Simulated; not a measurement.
**In₂Si₂O₇: do the settings matter for the field gradients?**

Cell: an entry of the Crystallography Open Database (COD), ions relaxed with PBE at fixed cell.

Space group Fd-3m:1 (No. 227); a = 9.4130 Å.

| site | Wyckoff | site symmetry | x | y | z |
| --- | --- | --- | --- | --- | --- |
| In | 16c | .-3m | 0.6250 | 0.6250 | 0.1250 |
| Si | 16d | .-3m | 0.1250 | 0.1250 | 0.6250 |
| O9 | 8a | -43m | 0.7500 | 0.7500 | 0.2500 |
| O11 | 48f | 2.mm | 0.0537 | 0.2500 | 0.7500 |

One atom of each set is listed; the run and its k-mesh use a cell of 22 atoms with edges of 6.66, 6.66, 6.66 Å.

Reference run. Level of theory: DFT, PBE, plane waves and PAW, scalar-relativistic, 420 eV cutoff, Γ-centred 4×4×4 k-points, Fermi–Dirac smearing 0.02 eV.

Problem. The input is changed as follows: `total_charge`: not typed → 4; `scf.max_iter`: not typed → 80. What happens to V_zz (10²¹ V/m²) and η?

Solution. 

| site | V_zz reference | η reference | V_zz changed | η changed |
| --- | --- | --- | --- | --- |
| In | -14.26 | 0.00 | -19.65 | 0.00 |
| Si | -0.032 | 0.00 | -0.090 | 0.00 |
| O11 | 5.30 | 0.95 | -5.39 | 0.38 |

The largest change of V_zz along a kept axis is on In, from -14.26 to -19.65. The whole tensor moves most on O11, by 8.87 along its most changed direction. In per cent, |V_zz| changes by +38 on In (all sites that start above 2, bar those whose gradient vanishes or changes sign or whose main axis turns by over 40°). On O11 the largest principal value lies along another axis in the second run, so the two V_zz can't be compared directly. Sites without a gradient aren't listed. The changed cell holds a charge of +4 on a uniform background, so it isn't the neutral crystal. At these positions, which the reference run relaxed to, the changed run has forces up to 0.3 eV/Å, so its atoms aren't at their own equilibrium. The gap no longer holds the Fermi energy in the changed run, so its gradients also hang on the k-mesh and the smearing. The changed input holds a charge that the system can't hold, so its numbers aren't properties of the crystal.

On the reference run: At this cell the PBE pressure is 10 GPa, so with PBE the cell would grow if it were relaxed. Without spin–orbit coupling (the program notes it for In) the gradients can shift by some per cent, and by up to a factor of two, as the program warns.

Of two timed runs behind this (inputs of 22 atoms), the shorter took 13 s of wall time and the longer 31 s, on one thread of Intel Xeon Platinum 8488C (Sapphire Rapids). Launch command: `dft run input.yaml --threads 1 --pin off --max-ram 3072MiB --backend cpu --events-out ev --progress --plain --runs-dir out`. The hosts were shared, and the program was a development build.
